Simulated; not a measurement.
The system is MgS3.

```
S Mg
1.0
     4.23063    0.00000    0.00000
     0.00000    4.83045    0.00000
     0.00000    0.00000    3.66443
S Mg
3 1
Direct
  0.50000 0.50000 0.65472
  0.00000 0.00000 0.34525
  0.50000 0.00000 0.55686
  0.00000 0.50000 0.10984
```

The cell comes from a database or a generator and needn't be the stable form of this composition.

| Quantity | Value |
| --- | --- |
| Program | unnamed code |
| Task | relaxation of cell and atoms |
| Functional | PBE0 |
| Potentials or basis | built-in PAW |
| Cutoff | 420 eV (not typed: the program's choice for these potentials) |
| k mesh | 4 × 4 × 4 |
| Occupations | fermi-dirac, width 0.05 eV |
| Spin | no spin polarisation |

At the start: volume 18.72 Å³/atom.

**Question.** How do energy, volume and symmetry change on relaxing?

**Answer.** It ends after 8 steps and the volume is 18.31 Å³/atom (-2.2 %); space group Pmm2 (No. 25, to 0.05 Å).

Step by step:
```csv
step,energy change (eV),largest force (eV/Å),volume (Å³)
1,0.0000,0.5820,74.89
2,-0.0409,1.2176,73.13
3,-0.1174,0.2644,73.49
4,-0.1241,0.0391,73.46
5,-0.1250,0.0242,73.10
6,-0.1252,0.0151,73.23
7,-0.1253,0.0013,73.24
8,-0.1252,0.0014,73.24
```

Final structure:
```cif
data_structure
_symmetry_space_group_name_H-M 'P 1'
_symmetry_Int_Tables_number 1
_cell_length_a 4.0703
_cell_length_b 4.9174
_cell_length_c 3.6593
_cell_angle_alpha 90.000
_cell_angle_beta 90.000
_cell_angle_gamma 90.000
_cell_volume 73.24
loop_
_atom_site_label
_atom_site_type_symbol
_atom_site_fract_x
_atom_site_fract_y
_atom_site_fract_z
_atom_site_occupancy
S1 S 0.50000 0.50000 0.63885 1
S2 S 0.00000 0.00000 0.34018 1
S3 S 0.50000 0.00000 0.56961 1
Mg1 Mg 0.00000 0.50000 0.11804 1
```

Caveat: the k mesh is coarse (spacing up to 0.43 Å⁻¹), so the values aren't converged, least of all with exact exchange; the plane-wave basis is chosen anew once the cell has moved, so the energies of steps on either side of that aren't comparable; the PAW data sets come from PBE, with cores solved anew for the run's functional, which leaves a small shift of forces and pressure.

Run time: the PBE0 cell relaxation behind this (4 atoms in its input) took 1.8 min (wall time) on one NVIDIA H100 GPU, with 2 threads of AMD EPYC 7R13 (Zen 3). The host was shared, so the time is rough. The program was a development build.
